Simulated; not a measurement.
CaCd₂P₂ (started from an entry of an open crystallographic database), relaxed with r2SCAN in a plane-wave code: it is trigonal, P-3m1 (No. 164); conventional cell a = 4.288 Å, c = 7.041 Å, 22.43 Å³ an atom. Around Ca lie 6 P at 3.00 Å; around Cd lie 4 P at 2.62–2.80 Å; around P lie 4 Cd at 2.62–2.80 Å and 3 Ca at 3.00 Å. The primitive cell holds 5 atoms in 112.14 Å³. The values are computed, spin-unpolarised, and not measurements.

Computed values: PBE gives a gap of 0.87 eV and PBE0 (25 % exact exchange) 2.22 eV; one over PBE's mean ε∞ is 0.086. HSE06 (6×6×2) gives a least gap of 1.60 eV, direct.

Problem. What is the density?

Solution. The cell holds 1 Ca, 2 Cd, 2 P: M = 1×40.078 + 2×112.414 + 2×30.974 = 326.85 u in V = 112.14 Å³. ρ = 1.66054 × M/V = 1.66054 × 326.85/112.14 = 4.840 g/cm³, for the static r2SCAN lattice.

Problem. Taking the gap as linear in the share of unscreened exchange, estimate the gap of the hybrid whose share is 1/ε∞.

Solution. The slope is (2.22 − 0.87)/0.25 = 5.40 eV per unit share, so E_g ≈ 0.87 + 5.40 × 0.086 = 1.33 eV. The run with that share gives 1.31 eV (6×6×2 mesh), -0.02 eV from the straight line.

Problem. At what wavelength does absorption set in by HSE06, excitons left aside?

Solution. λ = 1239.84 eV nm/E: 775 nm for the least gap.

The runs are scalar-relativistic, without spin-orbit coupling.

The meshes of the hybrids are coarse, so their gaps aren't converged to the digits shown.

Timing: 8 timed runs behind this (inputs of 5 atoms) took 5.2 s to 6.1 min of wall time each (median 31 s), on 2 threads of AMD EPYC 7R13 (Zen 3), plus one NVIDIA H100 GPU for 3 of the runs. Of these: PBE band structure, 6.9 s on 2 threads; HSE06 single point, 92 s on one NVIDIA H100 GPU, with 2 threads. This isn't a like-for-like benchmark. The hosts were shared with other jobs. The program was a development build.
